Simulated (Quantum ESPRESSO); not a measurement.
# Si (Fd-3m) in Quantum ESPRESSO: a series of runs

Aim: see how the results for Si move with the level of theory and the settings. Levels: LDA, PBE, WC, revPBE, PW91, vdW-DF-cx. Tasks: phonons.

Program: Quantum ESPRESSO 7.5. These are calculated values, not measurements. Logs are shortened: lines on timing, memory, paths and dates and some standing lists are left out, and cuts for length are marked.

## (1) Starting point

The structure is cubic, space group Fd-3m (No. 227). The conventional cell has a = 5.444 Å, b = 5.444 Å, c = 5.444 Å, α = 90.00°, β = 90.00°, γ = 90.00°. Si (site symmetry -43m) is surrounded by 4 Si at 2.36 Å.

## (2) Phonons, LDA

Input file pw.in:

```
&CONTROL
  calculation = 'scf'
  prefix = 'pwscf'
  outdir = './tmp'
  pseudo_dir = './pseudo'
  tprnfor = .true.
  tstress = .true.
  disk_io = 'low'
/
&SYSTEM
  ibrav = 0
  nat = 2
  ntyp = 1
  ecutwfc = 45
  ecutrho = 360
  nbnd = 9
  occupations = 'smearing'
  smearing = 'fd'
  degauss = 0.00367493
/
&ELECTRONS
  conv_thr = 4d-10
  electron_maxstep = 120
  mixing_beta = 0.5
/
ATOMIC_SPECIES
Si    28.0850 si_lda_v1.uspp.F.UPF
CELL_PARAMETERS bohr
   0.0000000000    5.1435532945    5.1435532945
   5.1435532945    0.0000000000    5.1435532945
   5.1435532945    5.1435532945    0.0000000000
ATOMIC_POSITIONS bohr
Si     5.1435532945    5.1435532945    5.1435532945
Si     7.7153299417    7.7153299417    7.7153299417
K_POINTS automatic
8 8 8 1 1 1
```

Input file relax.in:

```
&CONTROL
  calculation = 'vc-relax'
  prefix = 'pwscf'
  outdir = './tmp'
  pseudo_dir = './pseudo'
  tprnfor = .true.
  tstress = .true.
  disk_io = 'low'
  nstep = 40
  forc_conv_thr = 0.0001
  etot_conv_thr = 1d-06
/
&SYSTEM
  ibrav = 0
  nat = 2
  ntyp = 1
  ecutwfc = 45
  ecutrho = 360
  nbnd = 9
  occupations = 'smearing'
  smearing = 'fd'
  degauss = 0.00367493
/
&ELECTRONS
  conv_thr = 4d-10
  electron_maxstep = 120
  mixing_beta = 0.5
/
&IONS
  ion_dynamics = 'bfgs'
/
&CELL
  cell_dynamics = 'bfgs'
  press = 0
  press_conv_thr = 0.2
/
ATOMIC_SPECIES
Si    28.0850 si_lda_v1.uspp.F.UPF
CELL_PARAMETERS bohr
   0.0000000000    5.1435532945    5.1435532945
   5.1435532945    0.0000000000    5.1435532945
   5.1435532945    5.1435532945    0.0000000000
ATOMIC_POSITIONS bohr
Si     5.1435532945    5.1435532945    5.1435532945
Si     7.7153299417    7.7153299417    7.7153299417
K_POINTS automatic
8 8 8 1 1 1
```

Input file scf2.in:

```
&CONTROL
  calculation = 'scf'
  prefix = 'pwscf'
  outdir = './tmp'
  pseudo_dir = './pseudo'
  tprnfor = .true.
  tstress = .true.
  disk_io = 'low'
/
&SYSTEM
  ibrav = 0
  nat = 2
  ntyp = 1
  ecutwfc = 45
  ecutrho = 360
  nbnd = 9
  occupations = 'fixed'
/
&ELECTRONS
  conv_thr = 1d-13
  electron_maxstep = 120
  mixing_beta = 0.5
  startingpot = 'file'
  startingwfc = 'file'
/
ATOMIC_SPECIES
Si    28.0850 si_lda_v1.uspp.F.UPF
CELL_PARAMETERS bohr
   0.0000000000    5.1026209233    5.1026209233
   5.1026209233    0.0000000000    5.1026209233
   5.1026209233    5.1026209233    0.0000000000
ATOMIC_POSITIONS bohr
Si     5.1026209233    5.1026209233    5.1026209233
Si     7.6539313850    7.6539313850    7.6539313850
K_POINTS automatic
8 8 8 1 1 1
```

Input file ph.in:

```
phonons of Si
&INPUTPH
  prefix = 'pwscf'
  outdir = './tmp'
  tr2_ph = 1d-18
  fildyn = 'dyn'
  niter_ph = 90
  alpha_mix(1) = 0.7
  epsil = .true.
/
0.0000000000 0.0000000000 0.0000000000
```

Input file dynmat.in:

```
&INPUT
  fildyn = 'dyn'
  asr = 'crystal'
  lperm = .true.
  filout = 'dynmat.disp'
  fileig = 'dynmat.eig'
/
```

Input file dynmat_lo.in:

```
&INPUT
  fildyn = 'dyn'
  asr = 'crystal'
  filout = 'dynmat_lo.disp'
  fileig = 'dynmat_lo.eig'
  q(1) = 0
  q(2) = 0
  q(3) = 1
/
```

Potentials or basis: GBRV 1.5 LDA.

Run with:

```console
OMP_NUM_THREADS=1 mpirun -n 4 pw.x -nk 4 -in pw.in > pw.out
OMP_NUM_THREADS=1 mpirun -n 4 pw.x -nk 4 -in relax.in > relax.out
OMP_NUM_THREADS=1 mpirun -n 4 pw.x -nk 4 -in scf2.in > scf2.out
OMP_NUM_THREADS=1 mpirun -n 4 ph.x -nk 4 -in ph.in > ph.out
OMP_NUM_THREADS=1 mpirun -n 1 dynmat.x -in dynmat.in > dynmat.out
OMP_NUM_THREADS=1 mpirun -n 1 dynmat.x -in dynmat_lo.in > dynmat_lo.out
```

pw.out:

```text
This program is part of the open-source Quantum ESPRESSO suite
     for quantum simulation of materials; please cite
[... 6 lines left out ...]
     using ibrav=0 with symmetry is DISCOURAGED, use correct ibrav instead

     K-points division:     npool     =       4
     Subspace diagonalization in iterative solution of the eigenvalue problem:
     a serial algorithm will be used

     G-vector sticks info
     --------------------
     sticks:   dense  smooth     PW     G-vecs:    dense   smooth      PW
     Sum        1303     649    211                31283    11017    1989

     Using Slab Decomposition

     bravais-lattice index     =            0
     lattice parameter (alat)  =       7.2741  a.u.
     unit-cell volume          =     272.1571 (a.u.)^3
     number of atoms/cell      =            2
     number of atomic types    =            1
     number of electrons       =         8.00
     number of Kohn-Sham states=            9
     kinetic-energy cutoff     =      45.0000  Ry
     charge density cutoff     =     360.0000  Ry
     scf convergence threshold =      4.0E-10
     mixing beta               =       0.5000
     number of iterations used =            8  plain     mixing
     Exchange-correlation= SLA  PZ   NOGX NOGC
                           (   1   1   0   0   0   0   0)

     celldm(1)=   7.274083  celldm(2)=   0.000000  celldm(3)=   0.000000
     celldm(4)=   0.000000  celldm(5)=   0.000000  celldm(6)=   0.000000

     crystal axes: (cart. coord. in units of alat)
               a(1) = (   0.000000   0.707107   0.707107 )
               a(2) = (   0.707107   0.000000   0.707107 )
               a(3) = (   0.707107   0.707107   0.000000 )

     reciprocal axes: (cart. coord. in units 2 pi/alat)
               b(1) = ( -0.707107  0.707107  0.707107 )
               b(2) = (  0.707107 -0.707107  0.707107 )
               b(3) = (  0.707107  0.707107 -0.707107 )

     PseudoPot. # 1 for Si read from file:
     si_lda_v1.uspp.F.UPF
     Pseudo is Ultrasoft + core correction, Zval =  4.0
     Generated by new atomic code, or converted to UPF format
     Using radial grid of  899 points,  6 beta functions with:
                l(1) =   0
                l(2) =   0
                l(3) =   1
                l(4) =   1
                l(5) =   2
                l(6) =   2
     Q(r) pseudized with  8 coefficients,  rinner =    0.900   0.900   0.900
                                                       0.900   0.900

     atomic species   valence    mass     pseudopotential
     Si                4.00    28.08500     Si( 1.00)

     48 Sym. Ops., with inversion, found (24 have fractional translation)

   Cartesian axes

     site n.     atom                  positions (alat units)
         1        Si     tau(   1) = (   0.7071068   0.7071068   0.7071068  )
         2        Si     tau(   2) = (   1.0606602   1.0606602   1.0606602  )

     number of k points=    60  Fermi-Dirac smearing, width (Ry)=  0.0037
                       cart. coord. in units 2pi/alat
        k(    1) = (   0.0441942   0.0441942   0.0441942), wk =   0.0078125
        k(    2) = (   0.1325825   0.1325825  -0.0441942), wk =   0.0234375
        k(    3) = (   0.2209709   0.2209709  -0.1325825), wk =   0.0234375
        k(    4) = (   0.3093592   0.3093592  -0.2209709), wk =   0.0234375
        k(    5) = (  -0.3093592  -0.3093592   0.3977476), wk =   0.0234375
        k(    6) = (  -0.2209709  -0.2209709   0.3093592), wk =   0.0234375
[... 52 lines left out ...]
        k(   59) = (   0.3093592   0.3093592   0.3093592), wk =   0.0078125
        k(   60) = (  -0.3093592  -0.3093592   0.9280777), wk =   0.0234375

     Dense  grid:    31283 G-vectors     FFT dimensions: (  48,  48,  48)

     Smooth grid:    11017 G-vectors     FFT dimensions: (  32,  32,  32)

     Initial potential from superposition of free atoms

     starting charge       7.9988, renormalised to       8.0000
     Starting wfcs are    8 randomized atomic wfcs +    1 random wfcs

     Self-consistent Calculation

     iteration #  1     ecut=    45.00 Ry     beta= 0.50
     Davidson diagonalization with overlap
     ethr =  1.00E-02,  avg # of iterations =  5.7

     Threshold (ethr) on eigenvalues was too large:
     Diagonalizing with lowered threshold

     Davidson diagonalization with overlap
     ethr =  6.97E-04,  avg # of iterations =  1.2

     total energy              =     -19.26024587 Ry
     estimated scf accuracy    <       0.05747180 Ry

     iteration #  2     ecut=    45.00 Ry     beta= 0.50
     Davidson diagonalization with overlap
     ethr =  7.18E-04,  avg # of iterations =  1.0

     total energy              =     -19.25956979 Ry
     estimated scf accuracy    <       0.00865456 Ry

     iteration #  3     ecut=    45.00 Ry     beta= 0.50
     Davidson diagonalization with overlap
     ethr =  1.08E-04,  avg # of iterations =  2.4

     total energy              =     -19.26008003 Ry
     estimated scf accuracy    <       0.00017030 Ry

     iteration #  4     ecut=    45.00 Ry     beta= 0.50
     Davidson diagonalization with overlap
     ethr =  2.13E-06,  avg # of iterations =  5.9

     total energy              =     -19.26014652 Ry
     estimated scf accuracy    <       0.00000266 Ry

     iteration #  5     ecut=    45.00 Ry     beta= 0.50
     Davidson diagonalization with overlap
     ethr =  3.32E-08,  avg # of iterations =  3.6

     total energy              =     -19.26015047 Ry
     estimated scf accuracy    <       0.00000008 Ry

     iteration #  6     ecut=    45.00 Ry     beta= 0.50
     Davidson diagonalization with overlap
     ethr =  9.41E-10,  avg # of iterations =  2.1

     total energy              =     -19.26015048 Ry
     estimated scf accuracy    <          3.1E-09 Ry

     iteration #  7     ecut=    45.00 Ry     beta= 0.50
     Davidson diagonalization with overlap
     ethr =  3.89E-11,  avg # of iterations =  2.5

     End of self-consistent calculation

          k = 0.0442 0.0442 0.0442 (  1393 PWs)   bands (ev):

    -5.9311   5.3926   5.8487   5.8487   8.4930   8.5810   8.5810   9.4430
    13.4989

          k = 0.1326 0.1326-0.0442 (  1391 PWs)   bands (ev):

    -5.6616   3.8778   5.0284   5.7327   8.5384   8.8248   9.1124  10.9103
    12.6500

          k = 0.2210 0.2210-0.1326 (  1382 PWs)   bands (ev):

    -5.0106   1.6400   4.5390   5.2689   8.0786   9.3112   9.5932  12.4168
    12.6849

          k = 0.3094 0.3094-0.2210 (  1398 PWs)   bands (ev):

    -4.0994  -0.2595   4.3240   4.8604   7.7596   9.3622   9.3686  13.5816
    14.1818

          k =-0.3094-0.3094 0.3977 (  1391 PWs)   bands (ev):

    -3.6431  -0.9688   4.3758   4.6399   7.6785   9.1570   9.4376  13.6210
    15.2352

          k =-0.2210-0.2210 0.3094 (  1395 PWs)   bands (ev):

    -4.4121   0.3032   4.6579   4.6642   7.8462   9.1720   9.7037  12.7763
    14.3147

          k =-0.1326-0.1326 0.2210 (  1384 PWs)   bands (ev):

    -5.2659   2.3737   4.9325   5.1309   8.2058   9.0511   9.7743  11.6011
    13.1253

          k =-0.0442-0.0442 0.1326 (  1402 PWs)   bands (ev):

    -5.7956   4.6362   5.4160   5.5780   8.2780   8.8678   9.1655  10.1814
    12.7588

          k = 0.2210 0.0442 0.0442 (  1390 PWs)   bands (ev):

    -5.5260   3.7418   4.8533   4.9375   7.8393   9.6280  10.0257  10.5071
    12.4810
[... 61 lines left out ...]
          k = 0.5745 0.0442 0.0442 (  1377 PWs)   bands (ev):

    -3.1834  -0.3604   3.0355   3.2621   6.5892   7.2949  14.1618  14.1747
    17.2265

          k =-0.0442-0.5745 0.6629 (  1380 PWs)   bands (ev):

    -2.2671  -1.3522   2.4605   3.0091   7.0229   7.7638  13.9055  14.9234
    15.5820

          k = 0.0442-0.4861 0.5745 (  1388 PWs)   bands (ev):

    -2.3581  -1.1898   1.7116   3.3275   7.3934  10.0170  12.3794  13.5227
    14.1000

          k = 0.1326-0.3977 0.4861 (  1388 PWs)   bands (ev):

    -3.1172  -0.8023   2.2831   3.9364   8.0812  10.0701  11.6314  12.8457
    13.4263

          k = 0.2210-0.3094 0.3977 (  1397 PWs)   bands (ev):

    -3.7312  -0.6649   3.8146   4.5361   8.1366   9.0802   9.8811  13.3848
    14.5942

          k =-0.6629 0.0442 0.0442 (  1381 PWs)   bands (ev):

    -2.3205  -1.3712   2.8966   3.1404   6.5778   6.9430  15.2371  15.3017
    16.7037

          k =-0.5745 0.1326-0.0442 (  1381 PWs)   bands (ev):

    -3.0962  -0.4236   2.6203   3.1702   7.1172   8.0119  12.8395  14.1655
    16.2986

          k =-0.4861 0.2210-0.1326 (  1393 PWs)   bands (ev):

    -3.5669  -0.1791   2.6841   3.7765   7.8312  10.3589  10.6155  11.8488
    15.7131

          k =-0.4861 0.0442 0.0442 (  1385 PWs)   bands (ev):

    -3.9461   0.6875   3.3134   3.5031   6.7285   7.8749  13.0044  13.0852
    15.9996

          k =-0.3977 0.1326-0.0442 (  1390 PWs)   bands (ev):

    -4.4775   1.3918   3.3525   4.0200   7.6184   9.1768  10.8869  11.8824
    14.6416

          k =-0.3094 0.0442 0.0442 (  1375 PWs)   bands (ev):

    -5.1248   2.7694   4.2810   4.3155   7.3857   9.5354  10.8274  10.9986
    13.4068

          k = 0.1326 0.1326 0.1326 (  1387 PWs)   bands (ev):

    -5.5291   3.1468   5.4044   5.4044   8.0789   9.1994   9.1994  11.5472
    12.9732

          k = 0.2210 0.2210 0.0442 (  1377 PWs)   bands (ev):

    -5.1344   2.3111   3.8611   5.4278   8.7483   9.3186   9.5893  11.5781
    12.1296

          k = 0.3094 0.3094-0.0442 (  1385 PWs)   bands (ev):

    -4.3814   0.9413   2.7644   4.9178   8.5763  10.0738  10.2440  11.8570
    12.2357

          k =-0.3094-0.3094 0.5745 (  1389 PWs)   bands (ev):

    -3.4758  -0.5651   2.6172   4.3807   8.0549  10.2211  10.4540  13.7043
    13.8712

          k =-0.2210-0.2210 0.4861 (  1393 PWs)   bands (ev):

    -3.4605  -0.5932   2.9221   4.0583   7.7671  10.3035  10.8003  11.7621
    15.3982

          k =-0.1326-0.1326 0.3977 (  1395 PWs)   bands (ev):

    -4.3651   0.9370   3.5414   4.0317   7.7033   9.9076  10.5878  11.1830
    15.7211

          k = 0.3094 0.1326 0.1326 (  1384 PWs)   bands (ev):

    -4.8758   1.6394   4.3817   4.4533   8.1154   9.5307  10.4428  10.7516
    14.3437

          k = 0.3977 0.2210 0.0442 (  1383 PWs)   bands (ev):
[... 74 lines left out ...]
          k = 0.3977 0.2210 0.2210 (  1390 PWs)   bands (ev):

    -3.9646  -0.2096   3.8409   4.3322   8.0378   9.4092  10.1700  12.1791
    14.9246

          k =-0.2210-0.3977 0.8397 (  1390 PWs)   bands (ev):

    -3.3384  -0.5603   2.5099   3.8421   8.8108   9.1529  11.7396  11.9219
    14.3189

          k =-0.1326-0.3094 0.7513 (  1388 PWs)   bands (ev):

    -2.5142  -1.0030   1.6840   3.1138   8.4418  10.7019  11.5077  12.0467
    14.0931

          k =-0.8397 0.2210 0.2210 (  1390 PWs)   bands (ev):

    -2.9754  -0.8368   2.1062   3.8634   7.4887  11.2067  11.5674  11.6701
    14.8957

          k = 0.3094 0.3094 0.3094 (  1392 PWs)   bands (ev):

    -3.8649  -0.7304   4.7705   4.7705   7.3613   9.2674   9.2674  13.4908
    15.5159

          k =-0.3094-0.3094 0.9281 (  1396 PWs)   bands (ev):

    -3.5094  -0.9043   3.5203   4.4979   8.0751   9.3874   9.8513  13.9587
    14.6808

     the Fermi energy is     6.1913 ev

!    total energy              =     -19.26015048 Ry
     estimated scf accuracy    <          2.0E-11 Ry
     smearing contrib. (-TS)   =      -0.00000120 Ry
     internal energy E=F+TS    =     -19.26014928 Ry

     The total energy is F=E-TS. E is the sum of the following terms:
     one-electron contribution =       4.98755451 Ry
     hartree contribution      =       1.12020511 Ry
     xc contribution           =      -8.61124988 Ry
     ewald contribution        =     -16.75665902 Ry

     convergence has been achieved in   7 iterations

     Forces acting on atoms (cartesian axes, Ry/au):

     atom    1 type  1   force =     0.00000000   -0.00000000    0.00000000
     atom    2 type  1   force =    -0.00000000    0.00000000   -0.00000000

     Total force =     0.000000     Total SCF correction =     0.000000

     Computing stress (Cartesian axis) and pressure

          total   stress  (Ry/bohr**3)                   (kbar)     P=      -22.00
  -0.00014954  -0.00000000  -0.00000000          -22.00       -0.00       -0.00
  -0.00000000  -0.00014954  -0.00000000           -0.00      -22.00       -0.00
  -0.00000000  -0.00000000  -0.00014954           -0.00       -0.00      -22.00

=------------------------------------------------------------------------------=
   JOB DONE.
=------------------------------------------------------------------------------=
```

Run time: 2.7 min. Hardware: 4 MPI ranks of Intel Xeon at 2.50GHz (Skylake/Cascade Lake), shared host; peak memory 0.48 GiB.

Results:

```yaml
Free_energy: -262.0544 eV
Relaxed_volume: 19.69 Å³/atom
Relaxed_cell: a = 3.819 Å, b = 3.819 Å, c = 3.819 Å, α = 60.00°, β = 60.00°, γ = 60.00°
Space_group_after_relaxing_to_0.05_Å: Fd-3m (No. 227)
Pressure_after_relaxing: 0.0 GPa
Electronic_dielectric_tensor_diagonal: 13.27
Born_charges_mean_of_the_diagonal: Si -0.00 e
Highest_phonon_frequency_at_Γ: 514 cm⁻¹
Static_dielectric_tensor_diagonal: 13.27
```

Step by step:
```csv
step,energy change (eV),largest force (eV/Å),pressure (GPa),volume (Å³)
1,0.0000,0.0000,-2.20,40.33
2,-0.0048,0.0000,-1.20,39.88
3,-0.0067,0.0000,0.05,39.35
4,-0.0067,0.0000,0.00,39.37
```

Final structure:
```yaml
crystal:
  lattice:
    - [0.00000, 2.70019, 2.70019]
    - [2.70019, 0.00000, 2.70019]
    - [2.70019, 2.70019, 0.00000]
  atoms:
    - { symbol: Si, position: [0.50000, 0.50000, 0.50000] }
    - { symbol: Si, position: [0.75000, 0.75000, 0.75000] }
```

Phonon frequencies in cm⁻¹ (negative: imaginary):
| q point | frequencies |
| --- | --- |
| (0.000, 0.000, 0.000) | -8 -8 -8 514 514 514 |

Electronic dielectric tensor:
```
13.27  0.00  0.00
 0.00 13.27  0.00
 0.00  0.00 13.27
```

Born effective charge tensors (e):
atom 1, Si
```
0.00 0.00 0.00
0.00 0.00 0.00
0.00 0.00 0.00
```
atom 2, Si
```
0.00 0.00 0.00
0.00 0.00 0.00
0.00 0.00 0.00
```

Optical modes at Γ, degenerate ones joined, polar ones without the macroscopic field:
| cm⁻¹ | components | symmetry | active in | IR intensity, summed ((D/Å)²/amu) |
| --- | --- | --- | --- | --- |
| 514 | 3 | T2g | Raman | 0.00 |

Static dielectric tensor, electrons and zone-centre modes:
```
13.27  0.00  0.00
 0.00 13.27  0.00
 0.00  0.00 13.27
```

(Continued in part 2 of 5.)
